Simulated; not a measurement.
Molecular dynamics on a 2×2×1 supercell (16 atoms) of MgTe (P6_3/mmc), relaxed with r2SCAN. Forces come from r2SCAN in a plane-wave code: a Langevin thermostat at fixed volume, 300 K, steps of 2 fs. Spin polarisation is off, nuclei are classical, and the run is far too short for thermal averages.

```yaml
crystal:
  lattice:
    - [8.4205683213, 1.0e-10, 0.0]
    - [-4.2102841607, 7.2924260805, 0.0]
    - [0.0, 0.0, 6.8609101817]
  atoms:
    - { symbol: Mg, position: [0.0, 0.0, 0.5] }
    - { symbol: Mg, position: [0.0, 0.0, 0.0] }
    - { symbol: Te, position: [0.1666666667, 0.3333333333, 0.25] }
    - { symbol: Te, position: [0.3333333333, 0.1666666667, 0.75] }
    - { symbol: Mg, position: [0.0, 0.5, 0.5] }
    - { symbol: Mg, position: [0.0, 0.5, 0.0] }
    - { symbol: Te, position: [0.1666666667, 0.8333333333, 0.25] }
    - { symbol: Te, position: [0.3333333333, 0.6666666667, 0.75] }
    - { symbol: Mg, position: [0.5, 0.0, 0.5] }
    - { symbol: Mg, position: [0.5, 0.0, 0.0] }
    - { symbol: Te, position: [0.6666666667, 0.3333333333, 0.25] }
    - { symbol: Te, position: [0.8333333333, 0.1666666667, 0.75] }
    - { symbol: Mg, position: [0.5, 0.5, 0.5] }
    - { symbol: Mg, position: [0.5, 0.5, 0.0] }
    - { symbol: Te, position: [0.6666666667, 0.8333333333, 0.25] }
    - { symbol: Te, position: [0.8333333333, 0.6666666667, 0.75] }
kpoints:
  mp_grid: { grid: [3, 3, 2] }
hamiltonian:
  xc: r2scan
scf:
  occupations: { method: fermi_dirac, width: 0.026 }
md:
  ensemble: nvt_langevin
  temperature: 300
  timestep: 2.0
  n_steps: 40
  initial_velocities: maxwell_boltzmann
  seed: 1844
```

Run as `dft run input.yaml --threads 4 --pin off --max-ram 4608MiB --backend cpu --events-out ev --progress --plain --runs-dir out`. It ended after 7.6 min on 4 threads of Arm Neoverse N1, on a shared host; peak host memory 2.6 GiB.

```csv
step,t (fs),T (K),free energy F from step 0 (meV/atom),kinetic energy (meV/atom),largest force (eV/Å)
0,0,281,0.0,36.4,0.00
1,2,307,0.1,39.7,0.06
2,4,296,0.5,38.2,0.14
3,6,317,1.3,41.0,0.21
4,8,298,2.3,38.5,0.30
5,10,273,3.6,35.3,0.39
6,12,255,5.2,33.0,0.47
7,14,236,6.9,30.4,0.55
8,16,231,8.7,29.9,0.63
9,18,221,10.5,28.5,0.70
```

The temperature goes from 281 K to 221 K in 18 fs. The thermostat hasn't had time to restore it. By the last step the atoms have moved 0.07 Å in the root mean square, the drift of the whole cell taken out, 0.11 Å at most. The job's limit cut the run after 9 of 40 steps.

Positions (Å) and forces (eV/Å) at step 9:
```
Mg  -0.064   0.007   3.383     0.238   0.179   0.122
Mg   0.068  -0.072  -0.037    -0.033   0.311  -0.006
Te   0.001   2.390   1.681    -0.106   0.289   0.050
Te   2.130   1.226   5.121    -0.085   0.001  -0.063
Mg  -2.138   3.697   3.487     0.206  -0.192  -0.527
Mg  -2.146   3.644  -0.115     0.201  -0.129   0.656
Te  -2.111   6.127   1.727     0.026  -0.349   0.030
Te  -0.038   4.848   5.176     0.286   0.211  -0.062
Mg   4.280  -0.008   3.403    -0.293   0.122   0.194
Mg   4.177   0.052   0.041    -0.036  -0.038  -0.204
Te   4.225   2.434   1.692     0.021   0.250   0.153
Te   6.289   1.218   5.139     0.158  -0.237   0.006
Mg   2.073   3.745   3.430    -0.067  -0.396  -0.059
Mg   2.141   3.642  -0.002    -0.163  -0.194   0.057
Te   2.095   6.094   1.737     0.079  -0.158  -0.247
Te   4.244   4.827   5.150    -0.433   0.331  -0.099
```
